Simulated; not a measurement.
TiBr2:

```xyz
3
Lattice="3.6290 0.0000 0.0000 -1.8145 3.1428 0.0000 0.0000 0.0000 6.4920" Properties=species:S:1:pos:R:3 pbc="T T T"
Br    1.8145    1.0476    4.8690
Br    0.0000    2.0952    1.6230
Ti    0.0000    0.0000    0.0000
```

| Item | Value |
| --- | --- |
| Program | unnamed code |
| Task | relaxation of cell and atoms |
| Functional | r2SCAN |
| Potentials or basis | built-in PAW |
| Cutoff | 500 eV (not typed: the program's choice for these potentials) |
| k mesh | 8 × 8 × 4 |
| Occupations | fermi-dirac, width 0.05 eV |
| Spin | no spin polarisation |
| Hubbard terms | Ti d U = 3 eV |

At the start: volume 24.68 Å³/atom.

Question: Where does the relaxation end?

Answer: It ends after 6 steps and the volume is 26.68 Å³/atom (+8.1 %); space group P-3m1 (No. 164, to 0.05 Å).

The path:
```csv
step,energy change (eV),largest force (eV/Å),volume (Å³)
1,0.0000,0.1253,74.04
2,-0.0080,0.3633,82.44
3,-0.0310,0.0780,80.89
4,-0.0331,0.0116,80.17
5,-0.0332,0.0003,80.03
6,-0.0350,0.0003,80.03
```

Final structure:
```
CELL_PARAMETERS angstrom
3.73270 0.00000 0.00000
-1.86635 3.23261 0.00000
0.00000 0.00000 6.63221
ATOMIC_POSITIONS crystal
Br 0.66667 0.33333 0.76324
Br 0.33333 0.66667 0.23676
Ti 0.00000 0.00000 0.00000
```

Caveat: the plane-wave basis is chosen anew once the cell has moved, so the energies of steps on either side of that aren't comparable; U without spin polarisation on a metal has little footing; the PAW data sets come from PBE, with cores solved anew for the run's functional, which leaves a small shift of forces and pressure.

The r2SCAN+U cell relaxation behind this (3 atoms in its input) took 31 s of wall time on 2 threads of Arm Neoverse V1, with a peak memory of 0.62 GiB. The command was `dft run input.yaml --threads 2 --pin off --max-ram 5632MiB --backend cpu --events-out ev --progress --plain --runs-dir out`. The host was shared, so the time is rough. The program was a development build.
